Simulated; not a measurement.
Crystal: LaSb.

```
La Sb
1.0
     0.00000    3.24500    3.24500
     3.24500    0.00000    3.24500
     3.24500    3.24500    0.00000
La Sb
1 1
Direct
  0.00000 0.00000 0.00000
  0.50000 0.50000 0.50000
```

```yaml
Program: an electronic-structure code
Task: relaxation of cell and atoms
Functional: r2SCAN
Potentials_or_basis: built-in PAW
Cutoff: "500 eV (not typed: the program's choice for these potentials)"
k_mesh: 7 × 7 × 7
Occupations: fermi-dirac, width 0.05 eV
Spin: no spin polarisation
Hubbard_terms: La f U = 4 eV
```

At the start: volume 34.17 Å³/atom.

**Question.** Where does the relaxation end?

**Answer.** It ends after 5 steps and the volume is 35.52 Å³/atom (+3.9 %); space group Fm-3m (No. 225, to 0.05 Å).

Step by step:
```csv
step,energy change (eV),largest force (eV/Å),volume (Å³)
1,0.0000,0.0000,68.34
2,-0.0078,0.0000,73.15
3,-0.0183,0.0000,71.15
4,-0.0183,0.0000,71.04
5,-0.0186,0.0000,71.04
```

Final structure:
```
CELL_PARAMETERS angstrom
0.00000 3.28713 3.28713
3.28713 0.00000 3.28713
3.28713 3.28713 0.00000
ATOMIC_POSITIONS crystal
La 0.00000 0.00000 0.00000
Sb 0.50000 0.50000 0.50000
```

Caveat: the magnetic or orbital state may not be the lowest; the plane-wave basis is chosen anew once the cell has moved, so the energies of steps on either side of that aren't comparable; U without spin polarisation on a metal has little footing; the PAW data sets come from PBE, with cores solved anew for the run's functional, which leaves a small shift of forces and pressure; the U is typed as a test and isn't derived for this compound.

Time and hardware: the r2SCAN+U cell relaxation behind this (2 atoms in its input) took 15 s on 2 threads of Arm Neoverse V1, with a peak memory of 0.6 GiB. Launch command: `dft run input.yaml --threads 2 --pin off --max-ram 5632MiB --backend cpu --events-out ev --progress --plain --runs-dir out`. The host was shared, and the program was a development build.
